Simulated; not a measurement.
Random displacements in W3N4

Level of theory: DFT PBEsol, scalar-relativistic, plane waves, PAW. Cutoff 420 eV, Γ-centred 10×10×10 k-points, Gaussian smearing of 0.15 eV. Spin–orbit coupling is left out, which can shift energies with elements as heavy as these. No spin polarisation. Energies are free energies at this smearing, counted from the undisturbed cell; pressure is positive in compression.

The starting cell (relaxed at this level; it needn't be the usual structure):

```xyz
7
Lattice="4.1799 0.0000 0.0000 0.0000 4.1799 0.0000 0.0000 0.0000 4.1799" Properties=species:S:1:pos:R:3 pbc="T T T"
W     2.0899    2.0899    0.0000
W     0.0000    2.0899    2.0899
W     2.0899    0.0000    2.0899
N     2.0899    2.0899    2.0899
N     2.0899    0.0000    0.0000
N     0.0000    2.0899    0.0000
N     0.0000    0.0000    2.0899
```

After a displacement of all atoms with no net shift and a strain of the cell, the run gives ΔE = 59.0 meV/atom; stress (xx, yy, zz, yz, xz, xy; compression positive) (-10.54, 12.62, 2.74, -2.51, 3.92, -4.35) GPa.

| atom | Fx (eV/Å) | Fy | Fz |
| --- | --- | --- | --- |
| W1 | -0.762 | 0.514 | -0.971 |
| W2 | 0.335 | 0.575 | 0.865 |
| W3 | -0.769 | -1.297 | -0.366 |
| N4 | 1.334 | 1.097 | -0.993 |
| N5 | 0.814 | -0.575 | 1.270 |
| N6 | -0.453 | 0.510 | -0.613 |
| N7 | -0.499 | -0.823 | 0.807 |

Task: Which displacements (Å, in the unstrained cell) and strain were applied?

Result:
```
atom ux uy uz
  W1  -0.01  -0.02  -0.03
  W2   0.09   0.01   0.00
  W3   0.03   0.01   0.09
  N4  -0.01  -0.05  -0.02
  N5  -0.09   0.02  -0.02
  N6  -0.01  -0.04   0.05
  N7   0.00   0.07  -0.07
```
Strain (Voigt, engineering shear): (0.0243, -0.0191, 0.0020, 0.0155, -0.0870, 0.0600).

Cost: 1 run of about 1.6 core-minutes, on Intel Xeon Processor @ 2.70GHz (shared hosts).